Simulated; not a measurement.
Relaxation of Ta₃Ge

These are results of DFT PBEsol, scalar-relativistic, plane waves, PAW, not measurements. Settings: 420 eV cutoff, 12×12×12 k-mesh, Gaussian smearing of 0.10 eV, no spin polarisation.

What was changed in Ta3Ru: Ru → Ge on all its sites, cell and atoms relaxed.

Spin–orbit coupling is left out, which can shift energies with elements as heavy as these.

Command:

```bash
dft run input.yaml --threads 1 --pin off --max-ram 2560MiB --backend cpu --events-out ev --progress --plain --runs-dir out
```

Input:

```yaml
crystal:
  lattice:
    - [0.0, 3.2257428562, 3.2257428562]
    - [3.2257428562, 0.0, 3.2257428562]
    - [3.2257428562, 3.2257428562, 0.0]
  atoms:
    - { symbol: Ta, position: [0.25, 0.25, 0.25] }
    - { symbol: Ta, position: [0.75, 0.75, 0.75] }
    - { symbol: Ta, position: [0.5, 0.5, 0.5] }
    - { symbol: Ge, position: [0.0, 0.0, 0.0] }
basis:
  ecutwfc: 420
kpoints:
  mp_grid: { grid: [12, 12, 12] }
hamiltonian:
  xc: pbesol
scf:
  occupations: { method: gaussian, width: 0.1 }
output:
  forces: true
  stress: true
  eigenvalues: true
  write_density: true
  write_potential: true
  elf: true
  volumetric_format: npy
relax:
  adjacent_minimum: "off"
  f_tol: 0.01
  max_steps: 60
  cell: { stress_tol: 0.1 }
```

F is the free energy. Steps run on the plane waves of an earlier cell, but the last one, and at times one on the way, on a freshly chosen basis, so a repeated geometry can differ a little in energy.

Steps:

```
step F − F(1) (eV) largest force component (eV/Å) V (Å³/atom) P (GPa)
   1         0.0000                           0.000       16.783     0.39
   2         0.0008                           0.000       16.893    -0.88
   3        -0.0001                           0.000       16.816     0.00
   4        -0.0002                           0.000       16.816     0.00
```

Relaxed structure:

```xyz
4
Lattice="0.0000 3.2279 3.2279 3.2279 0.0000 3.2279 3.2279 3.2279 0.0000" Properties=species:S:1:pos:R:3 pbc="T T T"
Ta    1.6139    1.6139    1.6139
Ta    4.8418    4.8418    4.8418
Ta    3.2279    3.2279    3.2279
Ge    0.0000    0.0000    0.0000
```

Symmetry: Fm-3m, No. 225, cubic system. Conventional cell: a = 6.456 Å, b = 6.456 Å, c = 6.456 Å, α = 90.00°, β = 90.00°, γ = 90.00°. Ta (site symmetry -43m) has 4 Ta at 2.80 Å and 4 Ge at 2.80 Å as nearest neighbours. Around Ta (site symmetry m-3m) lie 8 Ta at 2.80 Å. Ge (site symmetry m-3m) has 8 Ta at 2.80 Å as nearest neighbours.

The run converged. It took 41 s on 1 thread of Arm Neoverse V1, with other jobs on the host, peak memory 0.43 GiB.